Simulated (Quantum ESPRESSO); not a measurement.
Runs of Quantum ESPRESSO 7.5 on NbC (Niobocarbide). It takes space group Fm-3m (No. 225, cubic). The conventional cell has a = 4.469 Å, b = 4.469 Å, c = 4.469 Å, α = 90.00°, β = 90.00°, γ = 90.00°. Around Nb (site symmetry m-3m) lie 6 C at 2.23 Å. C (site symmetry m-3m) has 6 Nb at 2.23 Å as nearest neighbours. 

```csv
task,level,potentials or basis,k mesh,cutoff (eV),form of the LDA correlation,SCF threshold,symmetry,gap on the mesh (eV),pressure (GPa),V0 of scaled cells (Å³/atom),B0 (GPa)
equation of state,LDA,PseudoDojo 0.4.1 SR LDA standard,10 × 10 × 10,1116,PW92,4e-10 Ry,-,-,-,10.86,333
equation of state,PBEsol,PseudoDojo 0.4.1 SR PBEsol standard,10 × 10 × 10,1116,-,4e-10 Ry,-,-,-,(a),320
band structure,LDA,PseudoDojo 0.4.1 SR LDA standard,10 × 10 × 10,1116,PW92,4e-10 Ry,-,none,-8.6,-,-
band structure,r2SCAN,SG15 PBE 1.2,8 × 8 × 8,1197,-,1e-08 Ry,off,none,(b),-,-
```

Alike in all rows: no spin polarisation; cell as given; smearing fermi-dirac 0.05 eV.

Problem. Estimate the missing entries.

Solution. (a) 11.03; (b) 2.3.

Caveats: the potentials were made for another functional, which shifts forces and pressure (some runs).

A k mesh can miss the band edges, and the runs leave out spin-orbit coupling on Nb.

A gap of «none» marks a metal or a gap under the smearing width.

Runs at the PBE level aren't shown here.

Wall time of the runs with 2 atoms in the input: LDA band structure, 33 s on one thread; PBEsol equation of state, 2.6 min on one thread; LDA equation of state, 2.7 min on one thread; r2SCAN band structure, 3.2 min on 2 MPI ranks. They ran on Arm Neoverse V2. The times give a sense of scale, and aren't a controlled comparison. The hosts were shared with other jobs, which can slow a run.
